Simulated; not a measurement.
**La on a Zr site in ZrSiO4**

All numbers are calculated (PBEsol, collinear spin where a state has unpaired electrons to hold, no spin-orbit coupling; PAW set soft_2, 420 eV, k-mesh 2×2×2), not measured.

The relaxed host crystal (Kohn–Sham gap 4.70 eV over the whole zone):

```
Zr Si O
1.0
    -3.30809    3.30809    2.98847
     3.30809   -3.30809    2.98847
     3.30809    3.30809   -2.98847
Zr Si O
2 2 8
Direct
  0.00000 0.00000 0.00000
  0.75000 0.25000 0.50000
  0.50000 0.50000 0.00000
  0.25000 0.75000 0.50000
  0.13461 0.31898 0.81563
  0.06898 0.75335 0.68437
  0.06898 0.38461 0.31563
  0.50335 0.31898 0.18437
  0.68102 0.49665 0.81563
  0.61539 0.93102 0.68437
  0.24665 0.93102 0.31563
  0.68102 0.86539 0.18437
```

Supercell of 36 atoms, rows of the matrix [[0,-1,-1],[1,0,1],[-2,-1,0]] times the cell vectors; La on a Zr site at (0.000, 0.000, 0.000) in fractions of the cell above. Atoms are relaxed at the host's cell; charged cells sit in a uniform background. The cell loses 1 of its 6 Zr, so this is a heavily doped crystal.

The defect was relaxed in the charges 0, -1. Distances from the La atom (Å), by shell of the perfect crystal:

| shell | perfect crystal | state A | state B |
| --- | --- | --- | --- |
| 4 O | 2.13 | 2.22 | 2.20 |
| 4 O | 2.26 | 2.44 | 2.47 |
| 2 Si | 2.99 | 3.07 | 3.05 |

| state | moment of the cell (μB) | moment on La (μB) | 4f electrons on La | gap of the cell on the mesh (eV) | carriers |
| --- | --- | --- | --- | --- | --- |
| A | 1.00 | 0.07 | 0.4 | 0.00 | level in the gap, partly filled |
| B | 0.00 | 0.00 | – | 3.94 | none in the bands |

On this mesh the host's own supercell has a gap of 4.73 eV.

Which state has which charge?

A has charge 0; B has charge -1.

At charge 0 a level in the gap is left partly filled; a distortion or another spin state could split it and lower the energy.

Where are the charge-transition levels, and which charge is stable?

Charge-transition levels, with point-charge and potential-alignment terms: (0/-1) lies 0.79 eV above the valence band top. Lowest charge for a Fermi level at the valence band top: 0, at mid gap: -1, at the conduction band bottom: -1 (among the charges 0, -1). With the Fermi level at the valence band top the state -1 costs 4.72 eV, and 2.37 eV with the Fermi level at mid gap, which lies 2.35 eV above the valence band top; atoms are taken from and to the elements' standard states.

Formation energy of the neutral defect: 3.93 eV, taking atoms from and to the elements' standard states (no corrections for gases), so it belongs to those chemical potentials alone.

Relaxed cell at charge -1:

```
ZrSiO4 La_Zr charge -1
1.0
    -6.6162    0.0000    0.0000
     0.0000    6.6162    0.0000
     3.3081   -3.3081   -8.9654
La Zr Si O
1 5 6 24
Direct
  0.0000 0.0000 0.0000
  0.3336 0.3336 0.6672
  0.6664 0.6664 0.3328
  0.2500 0.7500 0.5000
  0.5841 0.0841 0.1682
  0.9159 0.4159 0.8318
  0.8297 0.8297 0.6594
  0.1703 0.1703 0.3406
  0.5000 0.5000 0.0000
  0.7500 0.2500 0.5000
  0.0841 0.5841 0.1682
  0.4159 0.9159 0.8318
  0.8828 0.6862 0.7656
  0.2295 0.0435 0.4590
  0.5607 0.3775 0.1214
  0.6210 0.3087 0.6174
  0.9603 0.6441 0.2883
  0.3058 0.9780 0.9560
  0.9964 0.3087 0.6174
  0.3279 0.6441 0.2883
  0.6501 0.9780 0.9560
  0.2295 0.4155 0.4590
  0.5607 0.7439 0.1214
  0.8828 0.0794 0.7656
  0.9565 0.7705 0.5410
  0.3138 0.1172 0.2344
  0.6225 0.4393 0.8786
  0.6913 0.3790 0.3826
  0.0220 0.6942 0.0440
  0.3559 0.0397 0.7117
  0.6913 0.0036 0.3826
  0.0220 0.3499 0.0440
  0.3559 0.6721 0.7117
  0.9206 0.1172 0.2344
  0.2561 0.4393 0.8786
  0.5845 0.7705 0.5410
```

Caveats: semilocal functionals make gaps too small, which shifts levels too; small supercell, so energies and levels can be off by tenths of an eV; the atoms kept the symmetry of the start, so a distorted state could lie lower.

Cost: 6 of the runs behind this took 4.3 to 72 s of wall time each (median 18 s), on 8 threads of Arm Neoverse V1. For example: PBEsol single point (36 atoms), 4.3 s; PBEsol cell relaxation (12 atoms), 16 s; PBEsol relaxation (2 runs, 36 atoms), 20 to 46 s each; PBEsol phonon run, 72 s. Launch command: `dft run input.yaml --threads 8 --pin off --max-ram 16384MiB --backend cpu --events-out ev --progress --plain --runs-dir out`. This isn't a like-for-like benchmark. The machines were shared, and the program was a development build.
